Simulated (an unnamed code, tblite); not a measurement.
# CsO with GFN1-xTB from a Python script

These are simulated results from tblite 0.8.0, not measurements. The cell began as a database structure and was relaxed with r2SCAN in plane waves (unnamed code). All runs are without spin polarisation.

Space group Immm (No. 71), orthorhombic; conventional cell a = 4.316 Å, b = 6.456 Å, c = 7.548 Å, 26.29 Å³ an atom. Cs is surrounded by 6 O at 2.94–3.13 Å; O is surrounded by 1 O at 1.50 Å and 6 Cs at 2.94–3.13 Å.

tblite solves periodic systems at the zone centre alone, so the script builds a cluster of 2×2×2 conventional cells (64 atoms), which folds in a coarse mesh of k points.

The script, run.py:

```python
import json
from ase import Atoms
from ase.build import make_supercell
from ase.units import Bohr, GPa, Hartree
from tblite.interface import Calculator

atoms = Atoms(['Cs', 'Cs', 'O', 'O'],
              cell=[[-2.15795377, 3.22787525, 3.77415855], [2.15795377, -3.22787525, 3.77415855], [2.15795377, 3.22787525, -3.77415855]],
              scaled_positions=[[0.254145344, 0.254145344, 0.0], [0.745854656, 0.745854656, 0.0], [0.615920589, 0.0, 0.615920589], [0.384079411, 0.0, 0.384079411]],
              pbc=True)
cluster = make_supercell(atoms, [[0, 2, 2], [2, 0, 2], [2, 2, 0]])
calc = Calculator('GFN1-xTB', cluster.numbers, cluster.positions / Bohr, lattice=cluster.cell[:] / Bohr, periodic=cluster.pbc)
calc.set('temperature', 0.02 / Hartree)
calc.set('max-iter', 150)
res = calc.singlepoint()
levels = res.get('orbital-energies') * Hartree
nv = round(res.get('orbital-occupations').sum() / 2)
cells = len(cluster) // len(atoms)
out = {'energy_per_cell': res.get('energy') * Hartree / cells, 'homo': levels[nv - 1], 'lumo': levels[nv],
       'stress': (-res.get('virial') * Hartree / cluster.get_volume() / GPa).tolist(), 'charges': res.get('charges')[:len(atoms)].tolist(), 'electrons': 2 * nv / cells}
json.dump(out, open('results.json', 'w'))
for key, value in out.items():
    print(key, value)
```

Command: `python run.py`.

Output:

```
------------------------------------------------------------
  cycle        total energy    energy error   density error
------------------------------------------------------------
      1     -148.3972506765  -1.4889697E+02   7.6017628E-01
      2      9856.865259674   1.0005263E+04   2.4033602E+00
      3     -157.2807526884  -1.0014146E+04   4.5466519E-01
      4     -147.1582594801   1.0122493E+01   9.2104858E-02
      5     -161.8631247619  -1.4704865E+01   3.6136666E-02
      6     -161.3187944482   5.4433031E-01   3.7399545E-02
      7     -163.2497303633  -1.9309359E+00   2.0723188E-02
      8     -163.1431836579   1.0654671E-01   1.9811889E-02
      9     -163.2728018687  -1.2961821E-01   1.1123609E-02
     10     -163.2885836744  -1.5781806E-02   5.9779202E-03
     11     -163.3120517326  -2.3468058E-02   1.4250160E-03
     12     -163.3124725134  -4.2078086E-04   1.5732804E-04
     13     -163.3124931657  -2.0652226E-05   4.1787201E-05
     14     -163.3124968572  -3.6915568E-06   6.5648801E-06
     15     -163.3124968817  -2.4506392E-08   2.4751359E-06
------------------------------------------------------------

energy_per_cell -277.7474622032493
homo 110.30855303188959
lumo 112.40766706038772
stress [[-11.613725544450888, -0.0029942172070427124, 0.0031468757114301144], [-0.002994217207042664, -3.012981472048538, -0.004310787518408314], [0.0031468757114301257, -0.004310787518408311, -4.808920404102534]]
charges [0.8213117310004064, 0.8245847328517406, -0.8313838932189703, -0.831171049238471]
electrons 14.0
```

The cycle table is in hartree for the whole cluster, and the lines after it are in eV (the energy for one cell). The printed stress is in GPa and positive in compression, and the pressure is its mean diagonal.

GFN1-xTB gives a gap of 2.10 eV. On the same cell, plane-wave PBE (unnamed code, 8×8×8 k points and the special points) gives a gap of 1.75 eV and r2SCAN a gap of 2.13 eV; on shared hosts these took about 14 and 34 core-seconds on the 4-atom cell. Spin-orbit coupling, left out in all these runs, can cut or reorder the gap by tenths of an eV, up to about 1 eV with Pb or Bi. xTB was fitted to molecules, so gaps, charges and pressures of solids can be far off, and the gap also depends on the size of the cluster.

The same script was run on cells scaled at fixed shape and fractional coordinates:

```json
{"volume (Å³/atom)": "23.13", "energy (meV/atom)": "-38.4", "pressure (GPa, positive in compression)": "4.47", "gap (eV)": "2.59"}
{"volume (Å³/atom)": "24.71", "energy (meV/atom)": "-45.6", "pressure (GPa, positive in compression)": "-2.42", "gap (eV)": "2.33"}
{"volume (Å³/atom)": "26.29", "energy (meV/atom)": "0.0", "pressure (GPa, positive in compression)": "-6.48", "gap (eV)": "2.10"}
{"volume (Å³/atom)": "27.87", "energy (meV/atom)": "76.3", "pressure (GPa, positive in compression)": "-8.81", "gap (eV)": "1.90"}
{"volume (Å³/atom)": "29.44", "energy (meV/atom)": "169.9", "pressure (GPa, positive in compression)": "-10.07", "gap (eV)": "1.72"}
```

A Birch-Murnaghan fit puts the minimum at 24.06 Å³/atom, 8.5 % below the given cell, with a bulk modulus of 98.3 GPa at fixed shape.

xTB was fitted mostly to molecules, and a small cluster samples few k points, so gaps, pressures and kinks along a curve can be far from a solid's.

Spin-orbit coupling is left out.
